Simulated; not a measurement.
All numbers below come from an electronic-structure code, DFT PBEsol, scalar-relativistic, plane waves, PAW.

Plane waves to 420 eV, a k mesh through Γ of 9×9×9 on the computed 4-atom cell and Gaussian smearing (0.02 eV); no spin polarisation.

```
CELL_PARAMETERS angstrom
2.00487 1.15751 7.92967
-2.00487 1.15751 7.92967
0.00000 -2.31502 7.92967
ATOMIC_POSITIONS crystal
K 0.00000 0.00000 0.00000
Y 0.50000 0.50000 0.50000
S 0.22798 0.22798 0.22798
S 0.77202 0.77202 0.77202
```

(1) Is this geometry at equilibrium? Which atom feels the largest force?

(2) Give all forces and the stress.

Results:

(1) It isn't. Atom 3 (S) feels (0.00, 0.00, 0.52) eV/Å, 0.518 eV/Å in size, and symmetry-related atoms feel the same size.

(2)
```tsv
atom	Fx	Fy	Fz
K1	0.000	0.000	0.000
Y2	0.000	0.000	0.000
S3	0.000	0.000	0.518
S4	0.000	0.000	-0.518
```
Stress (GPa, compression positive):
```
-0.63  0.00  0.00
 0.00 -0.63  0.00
 0.00  0.00 -4.54
```

Cost: the PBEsol single point behind this (4 atoms in its input) needed 5.4 s of wall time on one thread (processor not recorded). The program was a development build.
